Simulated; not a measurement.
# In2Bi: under pressure

An exercise on one series of results from a longer session: the logs are not shown, and one member is left open.

Method: DFT r2SCAN, scalar-relativistic, plane waves, PAW.

### The structure to begin with

The structure is hexagonal, space group P6_3/mmc (No. 194). The conventional cell has a = 5.476 Å, b = 5.476 Å, c = 6.540 Å, α = 90.00°, β = 90.00°, γ = 120.00°. Around In (site symmetry -3m) lie 8 In at 3.27 to 3.56 Å and 6 Bi at 3.56 Å. In (site symmetry -6m2) has 5 Bi at 3.16 to 3.27 Å and 6 In at 3.56 Å in its first shell of neighbours. Bi (site symmetry -6m2) has 11 In at 3.16 to 3.56 Å in its first shell of neighbours.

Structure file:

```
CELL_PARAMETERS angstrom
5.47600 0.00000 0.00000
-2.73800 4.74236 0.00000
0.00000 0.00000 6.54000
ATOMIC_POSITIONS crystal
In 0.00000 0.00000 0.00000
In 0.00000 0.00000 0.50000
In 0.33333 0.66667 0.75000
In 0.66667 0.33333 0.25000
Bi 0.33333 0.66667 0.25000
Bi 0.66667 0.33333 0.75000
```

Source of the structure: the Crystallography Open Database.

The first run:

(A quick probe on a coarse mesh, which set the mesh and smearing, is not shown.)

input.yaml reads:

```yaml
crystal:
  lattice:
    - [5.4760021169, 0.0, 0.0]
    - [-2.7380010585, 4.7423569445, 0.0]
    - [0.0, 0.0, 6.54]
  atoms:
    - { symbol: In, position: [0.0, 0.0, 0.0] }
    - { symbol: In, position: [0.0, 0.0, 0.5] }
    - { symbol: In, position: [0.3333333333, 0.6666666667, 0.75] }
    - { symbol: In, position: [0.6666666667, 0.3333333333, 0.25] }
    - { symbol: Bi, position: [0.3333333333, 0.6666666667, 0.25] }
    - { symbol: Bi, position: [0.6666666667, 0.3333333333, 0.75] }
basis:
  ecutwfc: 500
kpoints:
  mp_grid: { grid: [6, 6, 6] }
hamiltonian:
  xc: r2scan
scf:
  occupations: { method: gaussian, width: 0.1 }
output:
  forces: true
  stress: true
  eigenvalues: true
  write_density: true
  write_potential: true
  elf: true
  volumetric_format: npy
relax:
  adjacent_minimum: "off"
  f_tol: 0.005
  max_steps: 80
  cell: { stress_tol: 0.05 }
```

On the command line:

```sh
> dft run input.yaml --threads 1 --pin off --max-ram 2560MiB --backend cpu --events-out ev --progress --plain --runs-dir out
```

Steps of the session up to this table: Relaxing cell and atoms; -3 GPa; 3 GPa; Target pressure 8 GPa; Relaxing at 15 GPa; 30 GPa; Relaxing at 60 GPa.

One table of the session follows, with a row left open; its other results are not shown here.

It belongs to the step «Volume, cell and gap against pressure». Lengths are those of the vectors of the cell that was run:

```
P (GPa)  V (Å³/atom)  a (Å)  b (Å)  c (Å)  ΔH (eV/atom)
     -3        32.15  5.866  5.866  6.473        -0.572
      0        29.21  5.641  5.641  6.359         0.000
      3        27.35  5.480  5.480  6.310         0.528
      8        25.27  5.322  5.322  6.182         1.348
     15            ?      ?      ?      ?             ?
     30        20.97  4.964  4.964  5.896         4.448
     60        18.32  4.751  4.751  5.622         8.101
```

Estimate the missing values for P (GPa) = 15.

Worked estimate for «V (Å³/atom)». A straight line through the neighbours (8, 25.27) and (30, 20.97) gives 25.27 + (20.97 − 25.27) × (15 − 8) / (30 − 8) = 23.90; a parabola fitted to 4 rows on both sides gives 23.85.

**Answer.** V (Å³/atom): 23.38; a (Å): 5.144; b (Å): 5.144; c (Å): 6.122; ΔH (eV/atom): 2.383. In «V (Å³/atom)» the line misses by +0.52 and the parabola by +0.47.

ΔH is E + PV over the energy at zero pressure; a, b and c are the vectors of the computed cell. 

Caveats from the session: Other structures may take over in this range; these runs cannot find them.

Cost: 8 timed runs behind this (inputs of 6 atoms) took 23 s to 6.7 min of wall time each (median 5.4 min), on one thread of Arm Neoverse V1. For example: r2SCAN single point, 23 s; r2SCAN cell relaxation, 5 min. The times give a sense of scale, and aren't a controlled comparison. The hosts were shared, and the program was a development build.
